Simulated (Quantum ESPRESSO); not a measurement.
The system is HgS.

```
Hg S
1.0
     0.00000    2.79076    2.79076
     2.79076    0.00000    2.79076
     2.79076    2.79076    0.00000
Hg S
1 1
Direct
  0.00000 0.00000 0.00000
  0.50000 0.50000 0.50000
```

Measurements of this composition are mostly on another form, of space group No. 152.

Base run:

* Program: Quantum ESPRESSO 7.5
* Functional: TPSS
* Potentials or basis: SG15 PBE 1.2
* Cutoff: 898 eV
* Density cutoff: 3592 eV
* k mesh: 6 × 6 × 6
* Occupations: fermi-dirac, width 0.05 eV
* Spin: no spin polarisation

Its results: band gap on the k mesh none (metal or under the smearing width); pressure -0.9 GPa.

Problem. After a change of settings the same cell gave: band gap on the k mesh none (metal or under the smearing width); pressure -2.2 GPa. Which change was it?
A. functional from TPSS to revTPSS
B. functional from TPSS to RPBE; k mesh from 6 × 6 × 6 to 8 × 8 × 8
C. functional from TPSS to PBEsol; k mesh from 6 × 6 × 6 to 8 × 8 × 8
D. functional from TPSS to LDA; k mesh from 6 × 6 × 6 to 8 × 8 × 8

Solution. A.

Caveats: the potentials were made for another functional, which shifts forces and pressure; spin-orbit coupling is left out, which moves the levels of the heavy elements.

Time and hardware: 9 timed runs behind this (inputs of 2 atoms) took 76 s to 8.3 min of wall time each (median 83 s), on one thread of Arm Neoverse V1. Among them: RPBE band structure, 76 s; PBE band structure, 81 s; PBEsol band structure, 83 s; revTPSS band structure, 8.3 min. This isn't a like-for-like benchmark. The hosts were shared with other jobs.
